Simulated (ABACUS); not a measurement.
CrB2 under changes of volume

One of the cells (7.817 Å³/atom); the others are scaled copies at fixed shape and fractional positions:

```xyz
3
Lattice="2.9700 0.0000 0.0000 -1.4850 2.5721 0.0000 0.0000 0.0000 3.0700" Properties=species:S:1:pos:R:3 pbc="T T T"
Cr    0.0000    0.0000    0.0000
B     1.4850    0.8574    1.5350
B     0.0000    1.7147    1.5350
```

```yaml
Program: ABACUS 3.10.1
Functional: PBEsol
Potentials_or_basis: PseudoDojo NC SR 0.4.1 PBEsol standard
Cutoff: 1293 eV
Density_cutoff: 5170 eV
Basis: plane waves
k_mesh: 10 × 10 × 9
Occupations: fermi-dirac, width 0.05 eV
Spin: collinear spin, ferromagnetic start
Starting_moments: "[3.0, 0.0, 0.0] μB"
```

| volume (Å³/atom) | energy over the lowest point (meV/atom) | pressure (GPa) | moment (μB per cell) |
| --- | --- | --- | --- |
| 7.348 | ? | ? | ? |
| 7.505 | 0.00 | 0.6 | 1.14 |
| 7.661 | 2.04 | -4.8 | 1.24 |
| 7.817 | 9.09 | -9.6 | 1.33 |
| 7.974 | 20.83 | -13.7 | 1.43 |
| 8.130 | 35.66 | -16.6 | 1.62 |
| 8.286 | 53.61 | -20.0 | 1.70 |

Problem. What does the run at 7.348 Å³/atom give?

Solution. Energy over the lowest point 3.43 meV/atom; pressure 6.4 GPa; moment 1.02 μB per cell.

Worked out: A Birch-Murnaghan fit of order 3 (a polynomial in V^(-2/3)) to the other rows has its minimum at 7.53 Å³/atom with B0 = V·E''(V) = 298 GPa (rough, since the energies scatter) at fixed shape and positions, which overstates the stiffness. It gives 4.25 meV/atom at 7.348 Å³/atom, against the run's 3.43, and -dE/dV = 7.9 GPa, against 6.4. A parabola through the other rows of the moment, of slope 0.498 μB per Å³/atom there, extrapolates to 1.06 μB, against the run's 1.02.

Energies are extrapolated to zero smearing.

Caveats: a cell with one magnetic atom can't hold antiferromagnetic order, which such compounds often take.

Cost: 7 timed runs behind this (PBEsol equation of state; inputs of 3 atoms) took 22 to 27 s of wall time each (median 24 s), on 4 MPI ranks of Intel Xeon 6975P-C (Granite Rapids). Launch command: `OMP_NUM_THREADS=1 mpirun -np 4 abacus > log`. The hosts were shared with other jobs, which can slow a run.
